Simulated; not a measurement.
**TaRu: equation of state with r2SCAN**

TaRu:

```
CELL_PARAMETERS angstrom
3.18700 0.00000 0.00000
0.00000 3.18700 0.00000
0.00000 0.00000 3.18700
ATOMIC_POSITIONS crystal
Ta 0.50000 0.50000 0.50000
Ru 0.00000 0.00000 0.00000
```

```yaml
Program: an electronic-structure code
Task: equation of state
Functional: r2SCAN
Potentials_or_basis: all-electron LAPW, scalar-relativistic
Basis_error_allowed: 0.001 eV/atom
k_mesh: 8 × 8 × 8
Occupations: fermi-dirac, width 0.05 eV
Spin: no spin polarisation
```

- Equilibrium volume: 15.72 Å³/atom
- Bulk modulus: 267 GPa
- Pressure derivative of the bulk modulus: 4.4

Energy against volume, from the lowest point:
```tsv
volume (Å³/atom)	energy (meV/atom)
15.214	13.56
15.538	0.86
15.861	0.00
16.185	9.77
16.509	29.04
16.833	56.83
17.156	92.24
```

All runs of the series together: 2 min on 1 thread of Arm Neoverse V2 (shared host).

Spin-orbit coupling is left out, which matters for the levels of Ta.
